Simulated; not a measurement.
A plane-wave DFT run (scalar-relativistic PAW potentials unless the input names others): input and command.

```yaml
crystal:
  lattice:
    - [2.387022379, -2.3394118729, -0.0062172906]
    - [2.387022379, 2.3394118729, -0.0062172906]
    - [-1.2253611782, 0.0, 4.7612475714]
  atoms:
    - { symbol: Mg, position: [0.8082382625, 0.8082382625, 0.1984312469] }
    - { symbol: Mg, position: [0.1917617375, 0.1917617375, 0.8015687531] }
    - { symbol: C, position: [0.3041690745, 0.3041690745, 0.2614645499] }
    - { symbol: C, position: [0.6958309255, 0.6958309255, 0.7385354501] }
    - { symbol: C, position: [0.5, 0.5, 0.5] }
basis:
  ecutwfc: 500
kpoints:
  mp_grid: { grid: [8, 8, 6] }
hamiltonian:
  xc: r2scan
scf:
  OCCUPATIONS: { method: gaussian, width: 0.05 }
  max_iter: 80
output:
  forces: true
  eigenvalues: true
  stress: true
```

```bash
dft run input.yaml --threads 1 --pin off --max-ram 2560MiB --backend cpu --events-out ev --progress --plain --runs-dir out
```

What will the program do with this input?

The program refuses it, because of a misspelt key (the key scf.occupations typed as OCCUPATIONS). With the key spelt rightly it is accepted.

Abridged log:
```
Error: YAML parse error: error: line 19 column 3: unknown field `OCCUPATIONS`, expected one of max_iter, algorithm, n_extra_bands, self_checks, convergence, lower_state_search, omitted_lower_state_checks, lower_solution_reach, mixing, occupations, eigensolver, initial_density, exx
  --> <input>:19:3
   |
17 |   xc: r2scan
18 | scf:
19 |   OCCUPATIONS: { method: gaussian, width: 0.05 }
   |   ^ unknown field `OCCUPATIONS`, expected one of max_iter, algorithm, n_extra_bands, self_checks, convergence, lower_state_search, omitted_lower_state_checks, lower_solution_reach, mixing, occupations, eigensolver, initial_density, exx
20 |   max_iter: 80
21 | output:
   |
```